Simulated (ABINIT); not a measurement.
The system is CaSi2.

```
CELL_PARAMETERS angstrom
3.85000 0.00000 0.00000
-1.92500 3.33420 0.00000
0.00000 0.00000 5.20000
ATOMIC_POSITIONS crystal
Ca 0.00000 0.00000 0.00000
Si 0.66667 0.33333 0.60000
Si 0.33333 0.66667 0.40000
```

Measurements of this composition are mostly on another form, of space group No. 166.

Program: ABINIT 10.8.3 (patched build). Alike in all runs: no spin polarisation; cell as given; smearing fermi-dirac 0.05 eV.

Q: Order these runs on this cell by their pressure, lowest first.
A. level rPW86PBE; potentials or basis JTH PAW PBE v2.0; k mesh 8 × 8 × 5; cutoff (eV) 517; fine-grid cutoff 1034.03 eV
B. level PBEsol; potentials or basis JTH PAW PBE v2.0; k mesh 5 × 5 × 3; cutoff (eV) 517; fine-grid cutoff 1034.03 eV
C. level LDA; potentials or basis PseudoDojo NC SR LDA v0.4.1 standard; k mesh 8 × 8 × 5; cutoff (eV) 980

A: C (-4.9 GPa), B (-2.9 GPa), A (0.4 GPa).

Caveats: the PAW data sets were made with another functional, which shifts forces and pressure a little (some runs).

Runs at the PBE level aren't shown here.

Wall-clock times with 3 atoms in the input: PBEsol single point, 29 s; rPW86PBE band structure, 3.1 min; LDA band structure, 3.5 min. They ran on one thread of Arm Neoverse V2. Launch command: `abinit run.abi > log 2>&1`. The times give a sense of scale, and aren't a controlled comparison. The hosts were shared with other jobs.
